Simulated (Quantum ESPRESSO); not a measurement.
## MnSe under changes of volume

One of the cells (20.443 Å³/atom); the others are scaled copies at fixed shape and fractional positions:

```
Se Mn
1.0
     0.00000    2.73429    2.73429
     2.73429    0.00000    2.73429
     2.73429    2.73429    0.00000
Se Mn
1 1
Direct
  0.50000 0.50000 0.50000
  0.00000 0.00000 0.00000
```

The cell is a database's computed one.

* Program: Quantum ESPRESSO 7.5
* Functional: AM05
* Potentials or basis: PseudoDojo 0.4.1 SR PBE standard
* Cutoff: 1306 eV
* Density cutoff: 5225 eV
* k mesh: 8 × 8 × 8
* Occupations: fermi-dirac, width 0.05 eV
* Spin: collinear spin, ferromagnetic start
* Starting moments: [0.0, 4.0] μB

```csv
volume (Å³/atom),energy over the lowest point (meV/atom),pressure (GPa),moment (μB per cell)
19.216,0.00,-2.7,4.64
19.625,8.23,-4.0,4.66
20.034,19.76,-5.1,4.68
20.443,34.22,-6.0,4.70
20.851,50.74,-6.7,4.74
21.260,?,?,?
21.669,88.03,-7.8,4.82
```

**Question.** What does the run at 21.260 Å³/atom give?

**Answer.** Energy over the lowest point 68.78 meV/atom; pressure -7.3 GPa; moment 4.78 μB per cell.

Worked out: A Birch-Murnaghan fit of order 3 (a polynomial in V^(-2/3)) to the other rows has its minimum at 18.72 Å³/atom, just outside them, with B0 = V·E''(V) = 102 GPa (rough, since the energies scatter). It gives 68.81 meV/atom at 21.260 Å³/atom, against the run's 68.78, and -dE/dV = -7.3 GPa, against -7.3. A parabola through the other rows of the moment, of slope 0.101 μB per Å³/atom there, gives 4.78 μB, against the run's 4.78.

Energies are extrapolated to zero smearing.

Caveats: the potentials were made for another functional, which shifts forces and pressure; a cell with one magnetic atom can't hold antiferromagnetic order, which such compounds often take.

Timing: 7 timed runs behind this (AM05 single point; inputs of 2 atoms) took 83 s to 1.8 min of wall time each (median 89 s), on one thread of Intel Xeon at 2.6 GHz (Ice Lake). Launch command: `OMP_NUM_THREADS=1 pw.x -in pw.in > pw.out`. The hosts were shared with other jobs, which can slow a run.
